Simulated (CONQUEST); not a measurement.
NaBi under changes of volume

One of the cells (28.218 Å³/atom); the others are scaled copies at fixed shape and fractional positions:

```
Bi Na
1.0
     3.40520    0.00000    0.00000
     0.00000    3.40520    0.00000
     0.00000    0.00000    4.86714
Bi Na
1 1
Direct
  0.00000 0.00000 0.00000
  0.50000 0.50000 0.50000
```

The cell is a database's computed one.

| Property | Result |
| --- | --- |
| Program | CONQUEST 1.3 |
| Functional | PBEsol |
| Potentials or basis | PseudoDojo NC PBEsol, DZP, grid of 32 × 32 × 48 points |
| k mesh | 8 × 8 × 6 |
| Occupations | fermi-dirac, width 0.05 eV |
| Spin | no spin polarisation |

| volume (Å³/atom) | energy over the lowest point (meV/atom) | pressure (GPa) |
| --- | --- | --- |
| 26.525 | 9.74 | 2.1 |
| 27.090 | 3.68 | 1.4 |
| 27.654 | 0.39 | 0.5 |
| 28.218 | 0.00 | -0.3 |
| 28.783 | 2.07 | -0.8 |
| 29.347 | 5.84 | -1.3 |
| 29.911 | ? | ? |

**Question.** What does the run at 29.911 Å³/atom give?

**Answer.** Energy over the lowest point 11.40 meV/atom; pressure -1.8 GPa.

Worked out: A Birch-Murnaghan fit of order 3 (a polynomial in V^(-2/3)) to the other rows has its minimum at 28.03 Å³/atom with B0 = V·E''(V) = 34 GPa and B' = 6.1 at fixed shape and positions, which overstates the stiffness. It gives 11.53 meV/atom at 29.911 Å³/atom, against the run's 11.40, and -dE/dV = -1.8 GPa, against -1.8.

Energies are extrapolated to zero smearing.

Caveats: the basis of atomic orbitals isn't converged, which shifts pressures, moduli and gaps.

Time and hardware: 7 timed runs behind this (PBEsol equation of state) took 84 s to 1.7 min of wall time each (median 90 s), on one thread of Intel Xeon Platinum 8259CL (Skylake/Cascade Lake). Launch command: `OMP_NUM_THREADS=1 Conquest`. The hosts were shared, so the times are rough.
